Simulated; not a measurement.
How Sb$_{2}$Au stores the work of compression

Level of theory: DFT PBE, scalar-relativistic, plane waves, PAW. (420 eV cutoff, 10×10×10 k-mesh, Gaussian smearing of 0.10 eV, no spin polarisation)

Starting point, cell and atoms relaxed:

```
CELL_PARAMETERS angstrom
0.00000 3.44063 3.44063
3.44063 0.00000 3.44063
3.44063 3.44063 0.00000
ATOMIC_POSITIONS crystal
Sb 0.25000 0.25000 0.25000
Sb 0.75000 0.75000 0.75000
Au 0.00000 0.00000 0.00000
```

Cell and atoms were relaxed at each target pressure within the start's symmetry (Fm-3m), at zero temperature; other phases can be more stable under pressure. H = E + PV with P the target; E is the free energy at the smearing used, whose derivative the pressure is, per atom and counted from zero pressure. The mesh named is that at zero pressure; some other pressures ran on another.

A cell with an odd number of electrons and no spin polarisation is a metal by construction and may be lower with spin. Spin–orbit coupling is left out, which can shift energies with elements as heavy as these.

```tsv
P (GPa)	V (Å³/atom)	E − E0 (meV)	H − H0 (meV)
0	27.153	0.0	0.0
3	26.142	9.1	498.6
8	24.833	52.9	1292.9
15	23.473	146.9	2344.5
30	21.468	421.3	4441.1
60	19.038	1083.0	8212.7
```

**Question.** Thermodynamics gives dH/dP = V along a relaxed path. Integrate V over P by the trapezoid rule and compare with the computed enthalpies.

**Answer.** With 1 eV/Å³ = 160.22 GPa, each step adds the mean volume times ΔP / 160.22:
| P (GPa) | ∫V dP (meV) | H − H0 (meV) | difference (meV) |
| --- | --- | --- | --- |
| 3 | 499.0 | 498.6 | 0.4 |
| 8 | 1294.4 | 1292.9 | 1.5 |
| 15 | 2349.6 | 2344.5 | 5.1 |
| 30 | 4453.3 | 4441.1 | 12.2 |
| 60 | 8245.7 | 8212.7 | 33.0 |

V(P) curves upward, so the trapezoid rule runs high; integrating a smooth curve through the same points puts that excess at about 30.5 meV at 60 GPa, against the 33.0 meV found. What is left comes from the shape of V(P) between points this far apart, and from the mesh, the smearing and the stress tolerance.

**Question.** At 60 GPa, how much of the enthalpy change is stored energy and how much is the PV term?

**Answer.** E rises by 1083 meV/atom and PV is 60 × 19.038 / 160.22 = 7130 meV/atom, so PV makes 87 % of ΔH. So between rival structures at high pressure a small difference in volume can outweigh the difference in energy: 1 % of this volume is worth 71.3 meV/atom at this pressure.

**Question.** What bulk modulus do the lowest pressures give?

**Answer.** From the pressures that the runs reached, -3.03 GPa (28.482 Å³) and 2.98 GPa (26.142 Å³), B = −ΔP/Δln V = 6.01 / 0.0857 = 70 GPa, a mean over that range.

Cost: 7 of the runs behind this (inputs of 3 atoms) needed 16 to 28 s of wall time each (median 23 s), on one thread of Arm Neoverse V1 (where recorded). Among them: PBE cell relaxation, 28 s. Launch command of the longest: `dft run input.yaml --threads 1 --pin off --max-ram 2560MiB --backend cpu --events-out ev --progress --plain --runs-dir out`. Some hosts were shared, so the times are rough. The program was a development build.
